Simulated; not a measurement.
# GdCu5: from the start to rest, part 2 of 2

The start is GdCu5, a database structure at a slightly changed volume. Where does it settle when we relax cell and atoms at 5 GPa, and what is it like there?

DFT, PBE, collinear spin, plane waves, PAW. Relaxing cell and atoms at 5 GPa. The steps go on from the part before.

### 5 Density of states

Counts of states in windows (eV from the Fermi level; tetrahedra), total and projected:

| from | to | total | up | down | Cu s | Cu d | Gd d | Gd f |
| --- | --- | --- | --- | --- | --- | --- | --- | --- |
| -4.5 | -4.0 | 21.77 | 15.98 | 5.80 | 0.83 | 9.60 | 0.42 | 10.50 |
| -4.0 | -3.5 | 19.55 | 9.62 | 9.93 | 0.46 | 17.95 | 0.46 | 0.40 |
| -3.5 | -3.0 | 19.18 | 9.70 | 9.47 | 0.60 | 17.70 | 0.41 | 0.12 |
| -3.0 | -2.5 | 16.27 | 8.15 | 8.12 | 0.32 | 15.32 | 0.37 | 0.05 |
| -2.5 | -2.0 | 22.82 | 11.30 | 11.52 | 0.44 | 21.88 | 0.30 | 0.06 |
| -2.0 | -1.5 | 8.09 | 3.93 | 4.16 | 0.50 | 7.17 | 0.20 | 0.02 |
| -1.5 | -1.0 | 2.11 | 1.01 | 1.10 | 0.41 | 1.16 | 0.21 | 0.02 |
| -1.0 | -0.5 | 1.42 | 0.82 | 0.60 | 0.31 | 0.50 | 0.28 | 0.03 |
| -0.5 | 0.0 | 3.67 | 2.23 | 1.44 | 0.83 | 0.98 | 1.04 | 0.09 |
| 0.0 | 0.5 | 3.54 | 1.27 | 2.27 | 0.61 | 0.68 | 1.12 | 0.50 |
| 0.5 | 1.0 | 14.90 | 1.65 | 13.27 | 0.33 | 0.50 | 1.37 | 11.80 |
| 1.0 | 1.5 | 3.54 | 1.08 | 2.46 | 0.22 | 0.29 | 1.24 | 1.05 |
| 1.5 | 2.0 | 2.52 | 1.33 | 1.19 | 0.19 | 0.21 | 1.13 | 0.18 |
| 2.0 | 2.5 | 2.06 | 0.96 | 1.10 | 0.10 | 0.15 | 1.01 | 0.07 |
| 2.5 | 3.0 | 1.98 | 1.05 | 0.93 | 0.12 | 0.14 | 1.19 | 0.02 |
| 3.0 | 3.5 | 1.88 | 0.81 | 1.06 | 0.15 | 0.12 | 1.22 | 0.01 |

### 6 Who holds the electrons, and the spin

Gathered by element (positive charge: electrons given up): Löwdin charges also hold the electrons that the projection spills.

| element | atoms | Bader charge (e) | Bader volume (Å³) | Löwdin charge (e) | Bader moment, size (μB) |
| --- | --- | --- | --- | --- | --- |
| Cu | 10 | -0.33 to -0.27 | 13.6 to 14.2 | +0.24 | 0.07 to 0.09 |
| Gd | 2 | +1.45 | 17.6 | -0.38 | 7.11 |

Löwdin charges rest on a small set of atomic orbitals that misses 0.7 % of the electrons, so they need not add up to the cell's charge and can differ from Bader's even in sign.

The main site moments: Gd11 up, Gd12 up.

### 7 Maps of the fields

Maps in the plane spanned by a and b at height 0.000 along c (axes of the input's cell), one cell: a runs left to right (15 points from zero), b bottom to top (26 points), 120° apart. These are the smooth PAW fields, not the true ones near the nuclei.

Valence density. Ten steps from '0' (0.16 e/Å³) to '9' (59.90 e/Å³), finer at the low end (step k begins (100^(k/10) - 1)/99 of the way up):
```
642000000000246
310001210000234
000025641000011
000279840000000
001488510000000
001343100001100
000110000135310
000000001588410
000000004897200
011000014652000
343200001210001
664200000000024
664100000000146
642000000000246
310001210000234
000025641000011
000279840000000
001488510000000
001343100001100
000110000135310
000000001588410
000000004897200
011000014652000
343200001210001
664200000000024
664100000000146
```

Spin density. Values in e/Å³, 26 rows by 15 columns:
```
 7.13  1.85  0.15  0.03  0.01  0.01  0.00  0.00  0.00  0.01  0.01  0.03  0.23  2.51  7.82
 0.56  0.10  0.03  0.01  0.01  0.00  0.00  0.00  0.00  0.01  0.01  0.04  0.17  0.83  1.30
 0.04  0.02  0.01  0.01  0.00  0.00  0.01  0.00  0.00  0.01  0.01  0.03  0.06  0.09  0.07
 0.01  0.01  0.01  0.00  0.01  0.07  0.03  0.00  0.00  0.01  0.01  0.01  0.02  0.02  0.02
 0.01  0.00  0.00  0.00  0.03  0.04  0.00  0.00  0.00  0.01  0.01  0.01  0.01  0.01  0.01
 0.00  0.00  0.00  0.00  0.00  0.00  0.00  0.00  0.00  0.00  0.00  0.00  0.01  0.00  0.00
 0.00  0.00  0.00  0.01  0.01  0.00  0.00  0.00  0.00  0.00  0.00  0.00  0.00  0.00  0.00
 0.01  0.01  0.01  0.01  0.01  0.01  0.01  0.00  0.00  0.00  0.04  0.03  0.00  0.00  0.00
 0.01  0.02  0.02  0.02  0.01  0.01  0.01  0.00  0.00  0.03  0.07  0.01  0.00  0.01  0.01
 0.04  0.08  0.09  0.06  0.03  0.01  0.01  0.00  0.00  0.01  0.00  0.00  0.01  0.01  0.02
 0.58  1.35  0.86  0.18  0.04  0.01  0.01  0.00  0.00  0.00  0.00  0.01  0.01  0.03  0.10
 7.27  7.94  2.54  0.23  0.03  0.01  0.01  0.00  0.00  0.00  0.01  0.01  0.03  0.16  1.90
15.40  8.72  1.34  0.09  0.02  0.01  0.01  0.00  0.00  0.01  0.01  0.02  0.09  1.35  8.77
 7.12  1.85  0.15  0.03  0.01  0.01  0.00  0.00  0.00  0.01  0.01  0.03  0.23  2.51  7.81
 0.56  0.10  0.03  0.01  0.01  0.00  0.00  0.00  0.00  0.01  0.01  0.04  0.17  0.83  1.30
 0.04  0.02  0.01  0.01  0.00  0.00  0.01  0.00  0.00  0.01  0.01  0.03  0.06  0.09  0.07
 0.01  0.01  0.01  0.00  0.01  0.07  0.03  0.00  0.00  0.01  0.01  0.01  0.02  0.02  0.02
 0.01  0.00  0.00  0.00  0.03  0.04  0.00  0.00  0.00  0.01  0.01  0.01  0.01  0.01  0.01
 0.00  0.00  0.00  0.00  0.00  0.00  0.00  0.00  0.00  0.00  0.00  0.00  0.01  0.00  0.00
 0.00  0.00  0.00  0.01  0.01  0.00  0.00  0.00  0.00  0.00  0.00  0.00  0.00  0.00  0.00
 0.01  0.01  0.01  0.01  0.01  0.01  0.01  0.00  0.00  0.00  0.04  0.03  0.00  0.00  0.00
 0.01  0.02  0.02  0.02  0.01  0.01  0.01  0.00  0.00  0.03  0.07  0.01  0.00  0.01  0.01
 0.04  0.08  0.09  0.06  0.03  0.01  0.01  0.00  0.00  0.01  0.00  0.00  0.01  0.01  0.02
 0.58  1.35  0.86  0.18  0.04  0.01  0.01  0.00  0.00  0.00  0.00  0.01  0.01  0.03  0.10
 7.27  7.94  2.54  0.23  0.03  0.01  0.01  0.00  0.00  0.00  0.01  0.01  0.03  0.16  1.90
15.40  8.73  1.34  0.09  0.02  0.01  0.01  0.00  0.00  0.01  0.01  0.02  0.09  1.35  8.76
```

Atoms within 0.2 Å of the plane, in fractions of a and b: Cu at (0.33, 0.33), Cu at (0.33, 0.83), Cu at (0.67, 0.17), Cu at (0.67, 0.67), Gd at (0.00, 0.00), Gd at (0.00, 0.50).

Scans along the contacts give these minima of the density:

| contact | length (Å) | minimum at (fraction) | density (e/Å³) | ELF |
| --- | --- | --- | --- | --- |
| Cu5–Cu9 | 2.484 | 0.50 | 0.310 | 0.25 |
| Cu10–Gd11 | 2.888 | 0.47 | 0.196 | 0.16 |

```
fraction  Cu5–Cu9  Cu10–Gd11
     0.2     8.37       4.74
     0.3     1.48      0.715
     0.4    0.423      0.259
     0.5     0.31      0.198
     0.6    0.423      0.373
     0.7     1.48       1.44
     0.8     8.36       5.27
```

(Smooth valence density in e/Å³ at fractions of each contact.)

### 8 Outcome

This closing draws on all 2 parts.

```
                                                 quantity                                                                        value
                                                    moves                                                                            3
                                             largest move                                                                       0.00 Å
                     space group (0.01 Å), before / after                                                              P6/mmm / P6/mmm
                                                     cell  a = 5.002 Å, b = 10.003 Å, c = 4.043 Å, α = 90.00°, β = 90.00°, γ = 120.00°
                                                   volume                                                       14.60 Å³/atom (-5.8 %)
                                      pressure at the end                                                                     5.03 GPa
                                                character                                                                        metal
density of states, mean within 0.25 eV of the Fermi level                                                          8.8 per eV per cell
                                            Bader charges                                                Cu -0.33 to -0.27, Gd +1.45 e
                                               net moment                                                            15.02 μB per cell
                                           largest moment                                                  7.11 μB on Gd (Bader basin)
```

The volume shrank by 5.8 %, and the atoms end where they began within the cell. Bands cross the Fermi level: a metal; within 0.25 eV of the Fermi level the density of states averages 8.8 per eV per cell, mostly Gd d (32 %), Cu d (21 %) and Cu s (19 %). Spin sits mostly on Gd (7.11 μB); the arrangement is parallel, with 15.02 μB net per cell. By Bader's partition Gd gives up most (+1.45 e) and Cu takes most (-0.29 e).

Caveats: the program displaced the start to leave a saddle point; an open f shell without a U or exact exchange, whose levels then sit too near the Fermi level; one start, so the state may not be the lowest; the k mesh is coarse for a cell without a gap.

Timing: the run behind this (12 atoms in its input) needed 13 min on 2 threads of Arm Neoverse V2, with a peak memory of 1.1 GiB. The command was `dft run input.yaml --threads 2 --pin off --max-ram 4096MiB --backend cpu --events-out ev --progress --plain --runs-dir out`. The host was shared with other jobs. The program was a development build.
